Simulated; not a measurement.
(001) slab cut from the bulk of LiNbO3, 15 Å of vacuum:

```yaml
crystal:
  lattice:
    - [5.19520, 0.00000, 0.00000]
    - [-2.59760, 4.49917, 0.00000]
    - [0.00000, 0.00000, 25.11874]
  atoms:
    - { symbol: Li, position: [0.33333, 0.66667, 0.29858] }
    - { symbol: Li, position: [0.00000, 0.00000, 0.32501] }
    - { symbol: O, position: [0.36219, 0.37901, 0.36193] }
    - { symbol: O, position: [0.62099, 0.98319, 0.36193] }
    - { symbol: O, position: [0.01681, 0.63781, 0.36193] }
    - { symbol: Nb, position: [0.66667, 0.33333, 0.39337] }
    - { symbol: Nb, position: [0.33333, 0.66667, 0.41843] }
    - { symbol: O, position: [0.63781, 0.62099, 0.44987] }
    - { symbol: O, position: [0.37901, 0.01681, 0.44987] }
    - { symbol: O, position: [0.98319, 0.36219, 0.44987] }
    - { symbol: Li, position: [0.00000, 0.00000, 0.48679] }
    - { symbol: Li, position: [0.66667, 0.33333, 0.51321] }
    - { symbol: O, position: [0.02886, 0.71234, 0.55013] }
    - { symbol: O, position: [0.28766, 0.31652, 0.55013] }
    - { symbol: O, position: [0.68348, 0.97114, 0.55013] }
    - { symbol: Nb, position: [0.33333, 0.66667, 0.58157] }
    - { symbol: Nb, position: [0.00000, 0.00000, 0.60663] }
    - { symbol: O, position: [0.30447, 0.95433, 0.63807] }
    - { symbol: O, position: [0.04567, 0.35015, 0.63807] }
    - { symbol: O, position: [0.64985, 0.69553, 0.63807] }
    - { symbol: Li, position: [0.66667, 0.33333, 0.67499] }
    - { symbol: Li, position: [0.33333, 0.66667, 0.70142] }
```

Theory: DFT PBEsol, scalar-relativistic, plane waves, PAW. Settings: cutoff 420 eV, Γ-centred mesh 6×6×1 on the computed 22-atom cell, Gaussian smearing of 0.05 eV; no spin polarisation. A dipole correction removes the field between periodic images along c.

This base run converges in 14 iterations with a largest force of 1.330 eV/Å and a work function of 3.42 eV on the top face.

One setting at a time is then changed, some of them on purpose to poor values; changes count from the base run, energies are extrapolated to zero smearing, atoms stay where they are, and risky runs are capped at 50 to 100 iterations. The slab isn't stoichiometric (Li3Nb2O6).

Q: What does each change do? occupations gaussian 1.5 eV; field of 1.5 V/Å along c; k mesh 2×2×1; k mesh 1×6×1; occupations fermi-dirac 0.3 eV; no dipole correction, vacuum of 8 Å; occupations methfessel-paxton 0.2 eV; occupations fixed.

A:
```
                              change outcome SCF iterations  ΔE (meV/atom)  Δφ top (eV) largest force (eV/Å) largest change of a force (eV/Å)
         occupations gaussian 1.5 eV  converged with warnings               9          -26.8        +0.06                 1.750                             0.505
            field of 1.5 V/Å along c converged with warnings              25          -98.0                              1.565                             0.258
                        k mesh 2×2×1                converged              13           +1.7        -0.71                 1.683                             0.357
                        k mesh 1×6×1  converged with warnings              16          -25.3        +0.54                 1.245                             0.619
      occupations fermi-dirac 0.3 eV                converged              10           -9.2        -0.13                 1.548                             0.281
 no dipole correction, vacuum of 8 Å                converged              12           -0.3                              1.339                             0.009
occupations methfessel-paxton 0.2 eV                converged              12           -0.5        -0.03                 1.352                             0.024
                   occupations fixed converged with warnings              25          +15.1        -0.72                 1.611                             0.281
```

Spin polarisation was left out, and a magnetic state may lie lower. In some of the runs (smearing gaussian, 1.5, field 1.5) charge leaks into the vacuum, so their work functions can be off.

The reference crystal is a form of LiNbO3, which isn't its usual structure.

Cost: 9 runs of about 4.3 core-minutes in all, on Intel Xeon 6975P-C (Granite Rapids) (shared hosts).